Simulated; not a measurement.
Here is a calculation.

File input.yaml:

```yaml
crystal:
  lattice:
    - [3.091546, 0.0, 0.0]
    - [0.0, 3.091546, 0.0]
    - [0.0, 0.0, 3.091546]
  atoms:
    - { symbol: Pt, position: [0.5, 0.5, 0.5] }
    - { symbol: Al, position: [0.0, 0.0, 0.0] }
kpoints:
  mp_grid: { grid: [9, 9, 9] }
  band_path:
    path:
      - [0.0, 0.0, 0.0]
      - [0.0, 0.5, 0.0]
      - [0.5, 0.5, 0.0]
      - [0.0, 0.0, 0.0]
      - [0.5, 0.5, 0.5]
      - [0.0, 0.5, 0.0]
    npoints: 8
scf:
  occupations: { method: fermi_dirac, width: 0.05 }
hamiltonian:
  xc: r2scan
  pseudopotentials: { kind: all_electron, lapw: { basis_error: 0.001 } }
output:
  forces: true
  stress: true
  eigenvalues: true
```

Potentials or basis: all-electron LAPW, scalar-relativistic.

Run with:

```console
$ dft run input.yaml --threads 1 --pin off --max-ram 3072MiB --backend cpu --events-out ev --progress --plain --runs-dir out
```

Question: Predict the pressure.

Answer: -4.6 GPa.

Question: Predict the band gap along the path.

Answer: None (metal or under the smearing width).

Levels at the corners of the path, in eV from the Fermi level:
```
point  band 23  band 24  band 25  band 26  band 27  band 28  band 29  band 30
    Γ    -5.82    -2.73    -2.73    -2.73     4.21     4.21     4.21     9.50
    X    -5.19    -4.22    -4.22    -2.53    -0.94     6.46     9.10     9.10
    M    -3.86    -3.86    -3.26    -3.26    -1.47     1.09     3.83     9.21
    Γ    -5.82    -2.73    -2.73    -2.73     4.21     4.21     4.21     9.50
    R    -6.74    -1.39    -1.39     1.18     1.93     1.93     1.93     5.22
    X    -5.19    -4.22    -4.22    -2.53    -0.94     6.46     9.10     9.10
```

Caveat: spin-orbit coupling is left out, which moves the levels of the heavy elements.

Time and hardware: the r2SCAN band structure behind this (2 atoms in its input) needed 11 s (wall time) on one thread of Intel Xeon Platinum 8488C (Sapphire Rapids), with a peak memory of 0.42 GiB. The host was shared with other jobs. The program was a development build.
